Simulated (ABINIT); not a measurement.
# Ag2S (Fm-3m) in ABINIT: a series of runs

The runs below take Ag2S through single point, with HSE06.

All numbers are computed with ABINIT 10.8.3 (patched build); they aren't measurements. Logs are shortened: lines on timing, memory, paths and dates and some standing lists are left out, and cuts for length are marked. The log counts tension as positive stress, the text compression.

**1. Starting point**

The structure is cubic, space group Fm-3m (No. 225). The conventional cell has a = 6.248 Å, b = 6.248 Å, c = 6.248 Å, α = 90.00°, β = 90.00°, γ = 90.00°. Around Ag (site symmetry -43m) lie 4 S at 2.71 Å. Around S (site symmetry m-3m) lie 8 Ag at 2.71 Å.

The cell is a database's computed one.

**2. Single point, HSE06**

run.abi

```
# Pseudopotentials
pp_dirpath "./"
pseudos "47_Ag_19_1.9_2.5_pbe_n_v1.0.psp8, 16_S_6_1.8_1.9_pbe_n_v1.0.psp8"

# Structure
acell 8.3487839371 8.3487839371 8.3487839371
rprim
     0.0000000000     0.7071067812     0.7071067812
     0.7071067812     0.0000000000     0.7071067812
     0.7071067812     0.7071067812     0.0000000000
ntypat 2
znucl 47 16
natom 3
typat 1 1 2
xcart
     2.9517408683     2.9517408683     2.9517408683
     8.8552226049     8.8552226049     8.8552226049
     0.0000000000     0.0000000000     0.0000000000

# Plane-wave basis
ecut 22.0

# k points
kptopt 1
ngkpt 3 3 3
nshiftk 1
shiftk 0.0 0.0 0.0

# Exchange and correlation
ixc -428
hyb_mixing_sr 0.25

# Bands and occupations
nband 27
occopt 3
tsmear 0.05 eV

# SCF cycle
nstep 60
toldfe 1.0e-7

# Output
iomode 3
prtwf 0
prtden 0
prteig 0
prtebands 0
enunit 1
```

Potentials or basis: SPMS NC PBE v1.0.

Run with:

```bash
> mpirun --bind-to none -np 4 abinit run.abi > log 2>&1
```

run.abo:

```text
.Version 10.8.3 of ABINIT
 Symmetries : space group Fm -3 m (#225); Bravais cF (face-center cubic)
================================================================================
 Values of the parameters that define the memory need of the present run
     intxc =       0    ionmov =       0      iscf =       7    lmnmax =       6
     lnmax =       6     mgfft =      36  mpssoang =       3    mqgrid =    3001
     natom =       3  nloc_mem =       1    nspden =       1   nspinor =       1
    nsppol =       1      nsym =      48    n1xccc =    2501    ntypat =       2
    occopt =       3   xclevel =       2
       mpw =        2085          nfft =       46656          nkpt =           4
================================================================================
================================================================================

--------------------------------------------------------------------------------
------------- Echo of variables that govern the present computation ------------
--------------------------------------------------------------------------------
 -outvars: echo values of preprocessed input variables --------
            acell      8.3487839371E+00  8.3487839371E+00  8.3487839371E+00 Bohr
              amu      1.07868200E+02  3.20660000E+01
             ecut      2.20000000E+01 Hartree
           enunit           1
   hyb_mixing_sr       2.5000000000E-01
              ixc        -428
         kptrlatt        3    0    0      0    3    0      0    0    3
          kptrlen      2.50463518E+01
            natom           3
            nband          27
          nbandhf          27
            ngfft          36      36      36
             nkpt           4
           nkpthf          27
            nstep          60
             nsym          48
           ntypat           2
           occopt           3
           prtden           0
        prtebands           0
           prteig           0
            prtwf           0
            rprim      0.0000000000E+00  7.0710678120E-01  7.0710678120E-01
                       7.0710678120E-01  0.0000000000E+00  7.0710678120E-01
                       7.0710678120E-01  7.0710678120E-01  0.0000000000E+00
          spgroup         225
           toldfe      1.00000000E-07 Hartree
           tsmear      1.83746611E-03 Hartree
            typat      1  1  2
          usefock           1
           xangst      1.5619939990E+00  1.5619939990E+00  1.5619939990E+00
                       4.6859819969E+00  4.6859819969E+00  4.6859819969E+00
                       0.0000000000E+00  0.0000000000E+00  0.0000000000E+00
            xcart      2.9517408683E+00  2.9517408683E+00  2.9517408683E+00
                       8.8552226050E+00  8.8552226050E+00  8.8552226050E+00
                       0.0000000000E+00  0.0000000000E+00  0.0000000000E+00
             xred      2.5000000000E-01  2.5000000000E-01  2.5000000000E-01
                       7.5000000000E-01  7.5000000000E-01  7.5000000000E-01
                       0.0000000000E+00  0.0000000000E+00  0.0000000000E+00
            znucl       47.00000   16.00000

================================================================================

 chkinp: Checking input parameters for consistency.

================================================================================
== DATASET  1 ==================================================================

--- !DatasetInfo
iteration_state: {dtset: 1, }
dimensions: {natom: 3, nkpt: 4, mband: 27, nsppol: 1, nspinor: 1, nspden: 1, mpw: 2085, }
cutoff_energies: {ecut:  22.0, pawecutdg:  -1.0, }
electrons: {nelect:   4.40000000E+01, charge:   0.00000000E+00, occopt:   3.00000000E+00, tsmear:   1.83746611E-03, }
meta: {optdriver: 0, ionmov: 0, optcell: 0, iscf: 7, paral_kgb: 0, }
...

 Real(R)+Recip(G) space primitive vectors, cartesian coordinates (Bohr,Bohr^-1):
 R(1)=  0.0000000  5.9034817  5.9034817  G(1)= -0.0846958  0.0846958  0.0846958
 R(2)=  5.9034817  0.0000000  5.9034817  G(2)=  0.0846958 -0.0846958  0.0846958
 R(3)=  5.9034817  5.9034817  0.0000000  G(3)=  0.0846958  0.0846958 -0.0846958
 Unit cell volume ucvol=  4.1148562E+02 bohr^3
 Angles (23,13,12)=  6.00000000E+01  6.00000000E+01  6.00000000E+01 degrees

 getcut: wavevector=  0.0000  0.0000  0.0000  ngfft=  36  36  36
         ecut(hartree)=     22.000   => boxcut(ratio)=   2.04222

--- Pseudopotential description ------------------------------------------------
- pspini: atom type   1  psp file is ./47_Ag_19_1.9_2.5_pbe_n_v1.0.psp8
    8   11    2    4       600   0.00000      pspcod,pspxc,lmax,lloc,mmax,r2well
    5.99000000000000    7.00000000000000    0.00000000000000   rchrg,fchrg,qchrg
     nproj     2     2     2
     extension_switch     1

- pspini: atom type   2  psp file is ./16_S_6_1.8_1.9_pbe_n_v1.0.psp8
[... 41 lines left out ...]
  sigma(1 1)=  2.06144486E-05  sigma(3 2)=  0.00000000E+00
  sigma(2 2)=  2.06144486E-05  sigma(3 1)=  0.00000000E+00
  sigma(3 3)=  2.06144486E-05  sigma(2 1)=  0.00000000E+00

--- !ResultsGS
iteration_state: {dtset: 1, }
comment   : Summary of ground state results
lattice_vectors:
- [  0.0000000,   5.9034817,   5.9034817, ]
- [  5.9034817,   0.0000000,   5.9034817, ]
- [  5.9034817,   5.9034817,   0.0000000, ]
lattice_lengths: [   8.34878,    8.34878,    8.34878, ]
lattice_angles: [ 60.000,  60.000,  60.000, ] # degrees, (23, 13, 12)
lattice_volume:   4.1148562E+02
convergence: {deltae: -3.550E-08, res2:  1.162E-08, residm:  3.667E-11, diffor: null, }
etotal    :  -3.08477821E+02
entropy   :   0.00000000E+00
fermie    :   2.35533238E-01
cartesian_stress_tensor: # hartree/bohr^3
- [  2.06144486E-05,   0.00000000E+00,   0.00000000E+00, ]
- [  0.00000000E+00,   2.06144486E-05,   0.00000000E+00, ]
- [  0.00000000E+00,   0.00000000E+00,   2.06144486E-05, ]
pressure_GPa:  -6.0650E-01
xred      :
- [  2.5000E-01,   2.5000E-01,   2.5000E-01, Ag]
- [  7.5000E-01,   7.5000E-01,   7.5000E-01, Ag]
- [  0.0000E+00,   0.0000E+00,   0.0000E+00,  S]
cartesian_forces: # hartree/bohr
- [ -2.02391825E-25,   7.78430095E-26,   2.64666232E-25, ]
- [  1.71254621E-25,  -1.08980213E-25,  -1.08980213E-25, ]
- [  3.11372038E-26,   3.11372038E-26,  -1.55686019E-25, ]
force_length_stats: {min:   1.61793657E-25, max:   3.42155227E-25, mean:   2.44781051E-25, }
...

 Integrated electronic density in atomic spheres:
 ------------------------------------------------
 Atom  Sphere_radius  Integrated_density
    1        2.00000         16.38517267
    2        2.00000         16.38517267
    3        2.00000          3.84884479
================================================================================

 ----iterations are completed or convergence reached----

 Mean square residual over all n,k,spin=   50.803E-14; max=  36.675E-12
 reduced coordinates (array xred) for    3 atoms
       0.250000000000      0.250000000000      0.250000000000
       0.750000000000      0.750000000000      0.750000000000
       0.000000000000      0.000000000000      0.000000000000
 rms dE/dt=  1.1331E-24; max dE/dt=  1.1029E-24; dE/dt below (all hartree)
    1      -0.000000000000     -0.000000000000      0.000000000000
    2       0.000000000000     -0.000000000000      0.000000000000
    3       0.000000000000      0.000000000000      0.000000000000

 cartesian coordinates (angstrom) at end:
    1      1.56199399896140     1.56199399896140     1.56199399896140
    2      4.68598199688419     4.68598199688419     4.68598199688419
    3      0.00000000000000     0.00000000000000     0.00000000000000

 cartesian forces (hartree/bohr) at end:
    1     -0.00000000000000     0.00000000000000     0.00000000000000
    2      0.00000000000000    -0.00000000000000    -0.00000000000000
    3      0.00000000000000     0.00000000000000    -0.00000000000000
 frms,max,avg= 1.4769673E-25 2.6466623E-25   0.000E+00  0.000E+00  0.000E+00 h/b

 cartesian forces (eV/Angstrom) at end:
    1     -0.00000000000000     0.00000000000000     0.00000000000000
    2      0.00000000000000    -0.00000000000000    -0.00000000000000
    3      0.00000000000000     0.00000000000000    -0.00000000000000
 frms,max,avg= 7.5948710E-24 1.3609685E-23   0.000E+00  0.000E+00  0.000E+00 e/A
 length scales=  8.348783937100  8.348783937100  8.348783937100 bohr
              =  4.417986195269  4.417986195269  4.417986195269 angstroms
 Fermi (or HOMO) energy (eV) =   6.40919   Average Vxc (eV)=  -8.96773
 Eigenvalues (   eV  ) for nkpt=   4  k points:
 kpt#   1, nband= 27, wtk=  0.03704, kpt=  0.0000  0.0000  0.0000 (reduced coord)
 -89.44161  -89.43548  -51.42246  -51.42245  -51.42245  -51.38715  -51.38714  -51.38714
  -7.96596    0.06109    0.06111    0.06113    0.89929    0.89929    2.55004    2.55007
   2.55009    3.15051    3.15051    5.81814    6.37424    6.37452    6.37474   11.80590
  11.80591   11.80591   16.12401
 prteigrs : prtvol=0 or 1, do not print more k-points.

--- !EnergyTerms
iteration_state     : {dtset: 1, }
comment             : Components of total free energy in Hartree
kinetic             :  9.75507927897702E+01
hartree             :  8.48546343700767E+01
xc                  : -3.90887398737075E+01
Ewald energy        : -1.95977374191053E+02
psp_core            :  7.56628155527108E+00
local_psp           : -2.56951085854160E+02
non_local_psp+x     : -6.43206913260348E+00
internal            : -3.08477560336406E+02
'-kT*entropy'       : -2.60466814454901E-04
total_energy        : -3.08477820803221E+02
...

--- !EnergyTermsDC
iteration_state     : {dtset: 1, }
comment             : '"Double-counting" decomposition of free energy'
band_energy         : -3.42342881235195E+01
Ewald energy        : -1.95977374191053E+02
psp_core            :  7.56628155527108E+00
xc_dc               : -8.58321516185462E+01
internal            : -3.08477532377847E+02
'-kT*entropy'       : -2.60466814454901E-04
total_energy_dc     : -3.08477792844662E+02
...

 Cartesian components of stress tensor (hartree/bohr^3)
  sigma(1 1)=  2.06144486E-05  sigma(3 2)=  0.00000000E+00
  sigma(2 2)=  2.06144486E-05  sigma(3 1)=  0.00000000E+00
  sigma(3 3)=  2.06144486E-05  sigma(2 1)=  0.00000000E+00

-Cartesian components of stress tensor (GPa)         [Pressure= -6.0650E-01 GPa]
- sigma(1 1)=  6.06498017E-01  sigma(3 2)=  0.00000000E+00
- sigma(2 2)=  6.06498017E-01  sigma(3 1)=  0.00000000E+00
- sigma(3 3)=  6.06498017E-01  sigma(2 1)=  0.00000000E+00

== END DATASET(S) ==============================================================
================================================================================

 -outvars: echo values of variables after computation  --------
            acell      8.3487839371E+00  8.3487839371E+00  8.3487839371E+00 Bohr
           etotal     -3.0847782080E+02
            fcart     -2.0239182463E-25  7.7843009473E-26  2.6466623221E-25
                       1.7125462084E-25 -1.0898021326E-25 -1.0898021326E-25
                       3.1137203789E-26  3.1137203789E-26 -1.5568601895E-25
            rprim      0.0000000000E+00  7.0710678120E-01  7.0710678120E-01
                       7.0710678120E-01  0.0000000000E+00  7.0710678120E-01
                       7.0710678120E-01  7.0710678120E-01  0.0000000000E+00
           strten      2.0614448608E-05  2.0614448608E-05  2.0614448608E-05
                       0.0000000000E+00  0.0000000000E+00  0.0000000000E+00
           xangst      1.5619939990E+00  1.5619939990E+00  1.5619939990E+00
                       4.6859819969E+00  4.6859819969E+00  4.6859819969E+00
                       0.0000000000E+00  0.0000000000E+00  0.0000000000E+00
             xred      2.5000000000E-01  2.5000000000E-01  2.5000000000E-01
                       7.5000000000E-01  7.5000000000E-01  7.5000000000E-01
                       0.0000000000E+00  0.0000000000E+00  0.0000000000E+00
 Calculation completed.
```

Run time: 25 min. Hardware: 4 MPI ranks of Arm Neoverse N1, shared host; peak memory 0.4 GiB.

Results:

| Property | Result |
| --- | --- |
| Free energy | -8394.1091 eV |
| Pressure | -0.6 GPa |
| Band gap on the k mesh | none (metal or under the smearing width) |
| Valence electrons inside the program's atomic spheres | Ag 16.39; S 3.85 |

Levels at points of the mesh, in eV from the Fermi level:
```tsv
k point	band 19	band 20	band 21	band 22	band 23	band 24	band 25	band 26
(0.00, 0.00, 0.00)	-3.26	-0.59	-0.03	-0.03	-0.03	5.40	5.40	5.40
```

Caveat: the k mesh is coarse (spacing up to 0.58 Å⁻¹), so the values aren't converged, least of all with exact exchange; exact exchange is summed on a coarse mesh, which widens gaps by tenths of an eV; Libxc's HSE differs a little from that of other programs; the potentials were made for another functional, which shifts forces and pressure.

**3. Single point, HSE06**

Changes to run.abi since step 2:

```diff
@@ -30,3 +30,3 @@
 ixc -428
-hyb_mixing_sr 0.25
+hyb_mixing_sr 0.05
```

Potentials or basis: SPMS NC PBE v1.0.

Run with:

```bash
> mpirun --bind-to none -np 4 abinit run.abi > log 2>&1
```

It took 13 min on 4 MPI ranks of Arm Neoverse N1, shared host; peak memory 0.4 GiB.

Results (log left out):

```yaml
Free_energy: -8394.4864 eV
Pressure: 0.3 GPa
Band_gap_on_the_k_mesh: none (metal or under the smearing width)
Valence_electrons_inside_the_program's_atomic_spheres: Ag 16.36; S 3.85
```

Levels at points of the mesh, in eV from the Fermi level:
```tsv
k point	band 18	band 19	band 20	band 21	band 22	band 23	band 24	band 25	band 26	band 27
(0.00, 0.00, 0.00)	-2.74	-2.74	-1.19	-0.03	-0.03	-0.03	4.56	4.56	4.56	8.44
```

Caveat: the k mesh is coarse (spacing up to 0.58 Å⁻¹), so the values aren't converged, least of all with exact exchange; exact exchange is summed on a coarse mesh, which widens gaps by tenths of an eV; Libxc's HSE differs a little from that of other programs; the potentials were made for another functional, which shifts forces and pressure.

**4. Single point, HSE06**

Changes to run.abi since step 3:

```diff
@@ -30,3 +30,3 @@
 ixc -428
-hyb_mixing_sr 0.05
+hyb_mixing_sr 0.15
```

Potentials or basis: SPMS NC PBE v1.0.

Run with:

```bash
> mpirun --bind-to none -np 4 abinit run.abi > log 2>&1
```

run.abo:

```text
.Version 10.8.3 of ABINIT
 Symmetries : space group Fm -3 m (#225); Bravais cF (face-center cubic)
================================================================================
 Values of the parameters that define the memory need of the present run
     intxc =       0    ionmov =       0      iscf =       7    lmnmax =       6
     lnmax =       6     mgfft =      36  mpssoang =       3    mqgrid =    3001
     natom =       3  nloc_mem =       1    nspden =       1   nspinor =       1
    nsppol =       1      nsym =      48    n1xccc =    2501    ntypat =       2
    occopt =       3   xclevel =       2
       mpw =        2085          nfft =       46656          nkpt =           4
================================================================================
================================================================================

--------------------------------------------------------------------------------
------------- Echo of variables that govern the present computation ------------
[... 229 lines left out ...]
================================================================================

 -outvars: echo values of variables after computation  --------
            acell      8.3487839371E+00  8.3487839371E+00  8.3487839371E+00 Bohr
           etotal     -3.0848418995E+02
            fcart     -4.6705805684E-26  4.6705805684E-26 -4.6705805684E-26
                       4.6705805684E-26 -4.6705805684E-26  4.6705805684E-26
                      -0.0000000000E+00 -0.0000000000E+00 -0.0000000000E+00
            rprim      0.0000000000E+00  7.0710678120E-01  7.0710678120E-01
                       7.0710678120E-01  0.0000000000E+00  7.0710678120E-01
                       7.0710678120E-01  7.0710678120E-01  0.0000000000E+00
           strten      4.6275430205E-06  4.6275430205E-06  4.6275430205E-06
                       0.0000000000E+00  0.0000000000E+00  0.0000000000E+00
           xangst      1.5619939990E+00  1.5619939990E+00  1.5619939990E+00
                       4.6859819969E+00  4.6859819969E+00  4.6859819969E+00
                       0.0000000000E+00  0.0000000000E+00  0.0000000000E+00
             xred      2.5000000000E-01  2.5000000000E-01  2.5000000000E-01
                       7.5000000000E-01  7.5000000000E-01  7.5000000000E-01
                       0.0000000000E+00  0.0000000000E+00  0.0000000000E+00
 Calculation completed.
```

Run time: 16 min. Hardware: 4 MPI ranks of Arm Neoverse N1, shared host; peak memory 0.4 GiB.

What came out:

```yaml
Free_energy: -8394.2824 eV
Pressure: -0.1 GPa
Band_gap_on_the_k_mesh: none (metal or under the smearing width)
Valence_electrons_inside_the_program's_atomic_spheres: Ag 16.37; S 3.85
```

Levels at points of the mesh, in eV from the Fermi level:
| k point | band 20 | band 21 | band 22 | band 23 | band 24 | band 25 |
| --- | --- | --- | --- | --- | --- | --- |
| (0.00, 0.00, 0.00) | -0.90 | -0.03 | -0.03 | -0.03 | 4.97 | 4.97 |

Caveat: the k mesh is coarse (spacing up to 0.58 Å⁻¹), so the values aren't converged, least of all with exact exchange; exact exchange is summed on a coarse mesh, which widens gaps by tenths of an eV; Libxc's HSE differs a little from that of other programs; the potentials were made for another functional, which shifts forces and pressure.

**5. Overview**

```tsv
share of exact exchange	gap on the mesh (eV)	pressure (GPa)
0.25	none	-0.6
0.05	none	0.3
0.15	none	-0.1
```

Alike in all rows: task single point; level HSE06; potentials or basis SPMS NC PBE v1.0; no spin polarisation; cell as given; k mesh 3 × 3 × 3; cutoff (eV) 599; smearing fermi-dirac 0.05 eV; the mesh is coarse, so values aren't converged.

Caveats: all runs use coarse meshes; exact exchange is summed on a coarse mesh, which widens gaps by tenths of an eV; Libxc's HSE differs a little from that of other programs; the potentials were made for another functional, which shifts forces and pressure.

Absolute energies hang on the potentials; compare differences alone.
